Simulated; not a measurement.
# K$_{2}$S: strain energy, fitted

K$_{2}$S, Fm-3m, a = 7.462 Å. The program: PBE, PAW, 420 eV, Γ-centred 6×6×4 mesh on 6 atoms, Gaussian smearing 0.02 eV; no spin polarisation. Series: biaxial strain in the a-b plane, c and atoms relaxed; x is the strain in per cent. The axes a, b, c are those of the computed cell (5.276, 5.276, 7.462 Å), along [1 1 0], [-1 1 0], [0 0 1] of the cell named above. y is the free energy over the unstrained cell, V0 = 34.626 Å³/atom.

| x (%) | y (meV/atom) |
| --- | --- |
| -4.5 | ? |
| -3.0 | 7.75 |
| -1.5 | 1.92 |
| 0.0 | 0.00 |
| 1.5 | 1.80 |
| 3.0 | 7.13 |
| 4.5 | 15.81 |

Question: Fit y = c2 x² + c3 x³ to the other rows, turn c2 into a modulus, and predict the missing energy.

Answer: Least squares on the rows shown. y = 0.82830 x² − 0.010722 x³. In eV per unit strain² c2 is 8.283; M is the biaxial modulus (E = M V0 ε²): 8.283 × 160.2 / (34.626) = 38 GPa. The unstrained cell keeps some stress along the strain, worth a slope of -0.02 meV/atom per %, which the form leaves out. At x = -4.5 the fit asked for gives 17.75 meV/atom. The run gave 17.71 meV/atom, so the fit is 0.04 meV/atom too high, within twice the rms miss on the fitted rows (0.02 meV/atom).

Cost: 14 of the runs behind this (inputs of 6 atoms) needed 18 to 83 s of wall time each (median 56 s), on one thread (processor not recorded). Among them: PBE single point, 18 s; PBE cell relaxation (6 runs), 47 to 83 s each. Each time covers all that its run computed. The program was a development build.
